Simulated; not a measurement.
The cell is AgNO₂ (started from an entry of an open crystallographic database); cell and atoms were relaxed with r2SCAN+rVV10. Ag has 1 N at 2.26 Å and 6 O at 2.42–2.67 Å; N has 2 O at 1.25 Å and 1 Ag at 2.26 Å; O has 1 N at 1.25 Å and 3 Ag at 2.42–2.67 Å.

Space group Imm2 (No. 44). a = 3.159 Å, b = 6.336 Å, c = 5.114 Å, α = 90.00°, β = 90.00°, γ = 90.00°
```
atom  site  symmetry       x       y       z
  Ag    2a       mm2  0.5000  0.5000  0.5013
   N    2a       mm2  0.5000  0.5000  0.9426
   O    4d       m..  0.5000  0.6662  0.0750
```

4 runs of the program on this cell differ in the functional (and in the settings that go with it). Levels are in eV from each run's valence top; v1 is the last filled band, c1 the first empty one.

Run A, mean stress -1.4 GPa (compression positive):

| point | v4 | v3 | v2 | v1 | c1 | c2 |
| --- | --- | --- | --- | --- | --- | --- |
| Γ | -2.61 | -1.54 | -1.51 | -0.72 | 5.27 | 6.23 |
| X | -2.52 | -1.85 | -1.42 | -1.39 | 5.35 | 7.06 |
| F₀ | -2.41 | -2.31 | -0.98 | -0.68 | 4.31 | 7.98 |
| Λ₀ | -2.47 | -1.82 | -1.61 | -1.42 | 5.29 | 6.85 |
| R | -2.40 | -1.75 | -1.32 | -1.20 | 3.64 | 7.95 |
| W | -2.17 | -1.98 | -1.68 | -1.17 | 3.72 | 8.70 |

Run B, mean stress +1.3 GPa (compression positive):

| point | v4 | v3 | v2 | v1 | c1 | c2 |
| --- | --- | --- | --- | --- | --- | --- |
| Γ | -2.37 | -1.43 | -1.31 | -0.74 | 2.74 | 3.99 |
| X | -2.28 | -1.77 | -1.28 | -1.22 | 2.78 | 4.65 |
| F₀ | -2.16 | -2.03 | -0.80 | -0.66 | 1.98 | 5.60 |
| Λ₀ | -2.23 | -1.74 | -1.40 | -1.30 | 2.73 | 4.45 |
| R | -2.14 | -1.58 | -1.19 | -1.02 | 1.37 | 5.63 |
| W | -1.96 | -1.84 | -1.49 | -1.05 | 1.43 | 6.38 |

Run C, mean stress -4.9 GPa (compression positive):

| point | v4 | v3 | v2 | v1 | c1 | c2 |
| --- | --- | --- | --- | --- | --- | --- |
| Γ | -2.37 | -1.39 | -1.27 | -0.84 | 2.35 | 3.44 |
| X | -2.27 | -1.73 | -1.37 | -1.17 | 2.37 | 4.06 |
| F₀ | -2.15 | -2.01 | -0.75 | -0.73 | 1.66 | 4.88 |
| Λ₀ | -2.22 | -1.70 | -1.38 | -1.37 | 2.33 | 3.84 |
| R | -2.14 | -1.54 | -1.21 | -0.96 | 1.01 | 4.83 |
| W | -1.99 | -1.79 | -1.45 | -1.06 | 1.10 | 5.56 |

Run D, mean stress +1.4 GPa (compression positive):

| point | v4 | v3 | v2 | v1 | c1 | c2 |
| --- | --- | --- | --- | --- | --- | --- |
| Γ | -2.58 | -1.50 | -1.50 | -0.73 | 4.22 | 5.16 |
| X | -2.49 | -1.84 | -1.41 | -1.37 | 4.28 | 5.96 |
| F₀ | -2.38 | -2.29 | -0.93 | -0.69 | 3.32 | 6.84 |
| Λ₀ | -2.45 | -1.81 | -1.56 | -1.43 | 4.22 | 5.75 |
| R | -2.38 | -1.72 | -1.31 | -1.15 | 2.66 | 6.80 |
| W | -2.13 | -1.95 | -1.64 | -1.17 | 2.74 | 7.54 |

Question: Match the runs to LDA, r2SCAN, HSE06, r2SCAN0.

Answer: A is r2SCAN0, B is r2SCAN, C is LDA, D is HSE06. In order of the gap: LDA 1.01, r2SCAN 1.37, HSE06 2.66, r2SCAN0 3.64 eV.

The values are computed, spin-unpolarised, and not measurements.

The runs are scalar-relativistic, without spin-orbit coupling.

The stress of a hybrid is loosely converged in these runs.

The meshes of the hybrids are coarse, so their gaps aren't converged to the digits shown.

Timing: 7 timed runs behind this (inputs of 4 atoms) needed 21 s to 7.7 min of wall time each (median 3.2 min), on 2 threads (processor not recorded). Of these: LDA single point, 21 s; r2SCAN single point, 47 s; r2SCAN+rVV10 relaxation, 4.1 min; HSE06 single point, 4.9 min; r2SCAN0 single point, 7.7 min. Launch command: `dft run input.yaml --threads 2 --pin off --max-ram 2211MiB --backend cpu --events-out ev --progress --plain --runs-dir out`. The times give a sense of scale, and aren't a controlled comparison. The program was a development build.
